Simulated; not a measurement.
CdTe:

```xyz
4
Lattice="4.6333 0.0000 0.0000 -2.3166 4.0125 0.0000 0.0000 0.0000 7.6024" Properties=species:S:1:pos:R:3 pbc="T T T"
Te    2.3166    1.3375    6.6494
Te    0.0000    2.6750    2.8481
Cd    2.3166    1.3375    3.8040
Cd    0.0000    2.6750    0.0028
```

Measurements of this composition are mostly on another form, of space group No. 216.

Base run:

```yaml
Program: an electronic-structure code
Functional: PBEsol
Potentials_or_basis: all-electron LAPW, scalar-relativistic
Cutoff: 227 eV (chosen from the basis error)
Basis_error_allowed: 0.002 eV/atom
k_mesh: 5 × 5 × 3
Occupations: fermi-dirac, width 0.05 eV
Spin: no spin polarisation
```

Its results: band gap on the k mesh 0.58 eV, direct; pressure -1.2 GPa.

Task: The run is repeated on the same cell with these changes: potentials or basis from all-electron LAPW, scalar-relativistic to all-electron LAPW, relativistic spinors; spin from no spin polarisation to spin-orbit coupling, no magnetisation. What comes out?

Result: Band gap on the k mesh 0.31 eV, direct; pressure -1.2 GPa.

Spin-orbit coupling splits the band edges, which narrows the gap.

Caveats: spin-orbit coupling is left out, which moves the levels of the heavy elements (some runs).

Wall time of the runs with 4 atoms in the input: PBEsol band structure, 31 s; PBEsol band structure with spin-orbit coupling, 2.9 min. They ran on 2 threads of Arm Neoverse V1. Each time covers all that its run computed. The hosts were shared with other jobs. The program was a development build.
